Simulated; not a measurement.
LaBi:

```
Bi La
1.0
     0.00000    3.28250    3.28250
     3.28250    0.00000    3.28250
     3.28250    3.28250    0.00000
Bi La
1 1
Cartesian
  3.2825 3.2825 3.2825
  0.0000 0.0000 0.0000
```

* Program: an electronic-structure code
* Task: relaxation of cell and atoms
* Functional: BLYP
* Potentials or basis: all-electron LAPW, scalar-relativistic
* Basis error allowed: 0.001 eV/atom
* k mesh: 7 × 7 × 7
* Occupations: fermi-dirac, width 0.05 eV
* Spin: no spin polarisation

At the start: volume 35.37 Å³/atom.

Problem. How do energy, volume and symmetry change on relaxing?

Solution. Over 5 steps the energy falls by 58.6 meV/atom and the volume is 39.17 Å³/atom (+10.8 %); space group Fm-3m (No. 225, to 0.05 Å).

The path:
| step | energy change (eV) | largest force (eV/Å) | volume (Å³) |
| --- | --- | --- | --- |
| 1 | 0.0000 | 0.0000 | 70.74 |
| 2 | -0.1012 | 0.0000 | 81.59 |
| 3 | -0.1169 | 0.0000 | 78.90 |
| 4 | -0.1173 | 0.0000 | 78.34 |
| 5 | -0.1173 | 0.0000 | 78.34 |

Final structure:
```
Bi La
1.0
     0.00000    3.39619    3.39619
     3.39619    0.00000    3.39619
     3.39619    3.39619    0.00000
Bi La
1 1
Cartesian
  3.3962 3.3962 3.3962
  0.0000 0.0000 0.0000
```

Caveat: the volume moved by +11 % from the deposited cell, more than functionals usually miss.

The BLYP cell relaxation behind this (2 atoms in its input) needed 19 s of wall time on 2 threads of Arm Neoverse V1, with a peak memory of 0.31 GiB. The command was `dft run input.yaml --threads 2 --pin off --max-ram 6144MiB --backend cpu --events-out ev --progress --plain --runs-dir out`. The host was shared with other jobs. The program was a development build.
